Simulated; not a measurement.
Crystal: ScPd3.

```
CELL_PARAMETERS angstrom
3.98200 0.00000 0.00000
0.00000 3.98200 0.00000
0.00000 0.00000 3.98200
ATOMIC_POSITIONS crystal
Pd 0.50000 0.50000 0.00000
Pd 0.50000 0.00000 0.50000
Pd 0.00000 0.50000 0.50000
Sc 0.00000 0.00000 0.00000
```

* Program: an electronic-structure code
* Task: single point
* Functional: PBE
* Potentials or basis: built-in PAW
* Cutoff: 420 eV (not typed: the program's choice for these potentials)
* k mesh: 7 × 7 × 7
* Occupations: fermi-dirac, width 0.05 eV
* Spin: no spin polarisation

On this cell: pressure 2.9 GPa; largest force zero by symmetry; band gap on the k mesh none (metal or under the smearing width).

The same run follows on a disturbed copy (atoms moved at random, drawn with an rms of 0.05 Å):

```
Pd Sc
1.0
     3.98200    0.00000    0.00000
     0.00000    3.98200    0.00000
     0.00000    0.00000    3.98200
Pd Sc
3 1
Cartesian
  2.0023 2.0212 -0.0427
  1.9346 0.0144 1.9550
  -0.0052 2.0058 2.0463
  0.0144 0.0307 0.0414
```

Question: What does the disturbed cell give?

Answer: The energy (extrapolated to zero smearing) moves by +10.3 meV/atom; pressure 3.3 GPa; largest force 0.471 eV/Å; band gap on the k mesh none (metal or under the smearing width).

Forces on the atoms (eV/Å):
```
Pd  -0.069 -0.064  0.438
Pd   0.394  0.067  0.171
Pd  -0.139  0.037 -0.449
Sc  -0.187 -0.040 -0.160
```

Stress tensor (GPa, compression positive):
```
 3.58 -0.02 -0.02
-0.02  3.02  0.00
-0.02  0.00  3.40
```

Time and hardware: of two timed runs behind this (PBE single point; inputs of 4 atoms), the shorter needed 1.3 s of wall time and the longer 23 s, on 2 threads of Arm Neoverse V1. Launch command: `dft run input.yaml --threads 2 --pin off --max-ram 5120MiB --backend cpu --events-out ev --progress --plain --runs-dir out`. The hosts were shared with other jobs. The program was a development build.
